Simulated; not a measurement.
# SrMn2As2 (P-3m1): equation of state

The task here is to estimate one member of a computed series from the others.

Computed with an electronic-structure code (DFT PBE, scalar-relativistic, plane waves, PAW, unless a step's input says otherwise).

## Starting point

The structure is trigonal, space group P-3m1 (No. 164). The conventional cell has a = 4.227 Å, b = 4.227 Å, c = 7.271 Å, α = 90.00°, β = 90.00°, γ = 120.00°. Around Sr (site symmetry -3m) lie 6 As at 3.16 Å. Around Mn (site symmetry 3m) lie 4 As at 2.44 to 2.58 Å. As (site symmetry 3m) is surrounded by 4 Mn at 2.44 to 2.58 Å and 3 Sr at 3.16 Å.

Coordinates:

```
CELL_PARAMETERS angstrom
4.22693 0.00000 0.00000
-2.11346 3.66063 0.00000
0.00000 0.00000 7.27116
ATOMIC_POSITIONS crystal
Sr 0.00000 0.00000 0.00000
Mn 0.66667 0.33333 0.38906
Mn 0.33333 0.66667 0.61094
As 0.66667 0.33333 0.72432
As 0.33333 0.66667 0.27568
```

An earlier run at PBE left this cell at 22.502 Å³/atom and 0.01 GPa (12×12×6 mesh). The large moments point both ways and cancel.

Volume factors to run: 0.980, 1.020, 0.960, 1.040.

Set-up of the first run:

The input, input.yaml:

```yaml
crystal:
  lattice:
    - [4.1985600584, 0.0, 0.0]
    - [-2.0992800292, 3.6360596699, 0.0]
    - [0.0, 0.0, 7.2223610953]
  atoms:
    - { symbol: Sr, position: [0.0, 0.0, -2.4775e-06] }
    - { symbol: Mn, position: [0.6666666667, 0.3333333333, 0.3890579349], spin: 3.91 }
    - { symbol: Mn, position: [0.3333333333, 0.6666666667, 0.6109434047], spin: -3.91 }
    - { symbol: As, position: [0.6666666667, 0.3333333333, 0.7243245751] }
    - { symbol: As, position: [0.3333333333, 0.6666666667, 0.2756765628] }
basis:
  ecutwfc: 420
  ecutrho_ratio: 4
kpoints:
  mp_grid: { grid: [12, 12, 6] }
hamiltonian:
  xc: pbe
scf:
  occupations: { method: gaussian, width: 0.05 }
output:
  forces: true
  stress: true
  eigenvalues: true
  populations: true
magnetization:
  spin_polarized: true
relax:
  f_tol: 0.01
  max_steps: 40
  cell: { stress_tol: 0.1, fix: [volume] }
```

The run is started by

```sh
$ dft run input.yaml --threads 4 --pin off --max-ram 10240MiB --backend cpu --events-out ev --progress --plain --runs-dir out
```

Steps of the session up to this table: Volume × 0.980; Volume × 1.020; Volume × 0.960; Volume × 1.040.

One table of the session follows, with a row left open; its other results are not shown here.

It belongs to the step «Energy and pressure against volume». 

```
volume (Å³/atom)  energy (meV/atom)  pressure (GPa)  moment of atom 2 (μB)
          21.602               6.14            2.20                   3.44
          22.052               1.54            1.07                   3.50
          22.502               0.00            0.01                   3.56
          22.952                  ?               ?                      ?
          23.402               5.20           -1.82                   3.65
```

Estimate the missing values for volume (Å³/atom) = 22.952.

Worked estimate for «energy (meV/atom)». A straight line through the neighbours (22.502, 0.00) and (23.402, 5.20) gives 0.00 + (5.20 − 0.00) × (22.952 − 22.502) / (23.402 − 22.502) = 2.60; a parabola fitted to 3 rows on both sides gives 1.22.

The run gave: energy (meV/atom): 1.30; pressure (GPa): -0.95; moment of atom 2 (μB): 3.61. In «energy (meV/atom)» the line misses by +1.30 and the parabola by -0.08.

Limits of these values: Warnings in the runs' records: stability check not made.

Timing: 5 of the runs behind this (inputs of 5 atoms) needed 1.8 to 2.5 min of wall time each (median 2.4 min), on 4 threads of Intel Xeon at 2.7 GHz. The hosts were shared, and the program was a development build.
